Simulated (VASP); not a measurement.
AlGaN2 under changes of volume

One of the cells (10.678 Å³/atom); the others are scaled copies at fixed shape and fractional positions:

```
Ga Al N
1.0
     3.12235    0.00000    0.00000
    -1.56117    2.70403    0.00000
     0.00000    0.00000    5.05902
Ga Al N
1 1 2
Direct
  0.66667 0.33333 0.49712
  0.00000 0.00000 0.99947
  0.00000 0.00000 0.62707
  0.66667 0.33333 0.11275
```

The cell comes from a database or a generator and needn't be the stable form of this composition.

| Property | Result |
| --- | --- |
| Program | VASP 6.6.1 |
| Functional | LDA |
| Potentials or basis | VASP PAW LDA potentials, release 64 (Ga_d, Al, N) |
| Cutoff | 520 eV |
| k mesh | 8 × 8 × 4 |
| Occupations | gaussian, width 0.02 eV |
| Spin | no spin polarisation |

```csv
volume (Å³/atom),energy over the lowest point (meV/atom),pressure (GPa),gap on the mesh (eV),largest force (eV/Å)
10.251,?,?,?,?
10.465,3.27,4.6,3.22,0.012
10.678,0.00,0.2,3.07,0.007
10.892,2.30,-3.8,2.93,0.020
11.105,9.62,-7.3,2.78,0.031
```

Q: What does the run at 10.251 Å³/atom give?

A: Energy over the lowest point 12.72 meV/atom; pressure 9.5 GPa; gap on the mesh 3.38 eV; largest force 0.026 eV/Å.

Worked out: A Birch-Murnaghan fit of order 2 (a polynomial in V^(-2/3)) to the other rows has its minimum at 10.69 Å³/atom with B0 = V·E''(V) = 208 GPa at fixed shape and positions, which overstates the stiffness. It gives 12.73 meV/atom at 10.251 Å³/atom, against the run's 12.72, and -dE/dV = 9.6 GPa, against 9.5. A straight line through the other rows of the gap, of slope -7.38 eV per unit of ln V (its deformation potential), extrapolates to 3.37 eV, against the run's 3.38.

Energies are extrapolated to zero smearing.

Spin-orbit coupling on Ga is left out.

Run times: 4 timed runs behind this (LDA equation of state; inputs of 4 atoms) took 9.8 to 10 s of wall time each, on 2 MPI ranks of Intel Xeon Platinum 8259CL (Skylake/Cascade Lake). Launch command: `mpirun -np 2 vasp_std > vasp.out`. The hosts were shared with other jobs, which can slow a run.
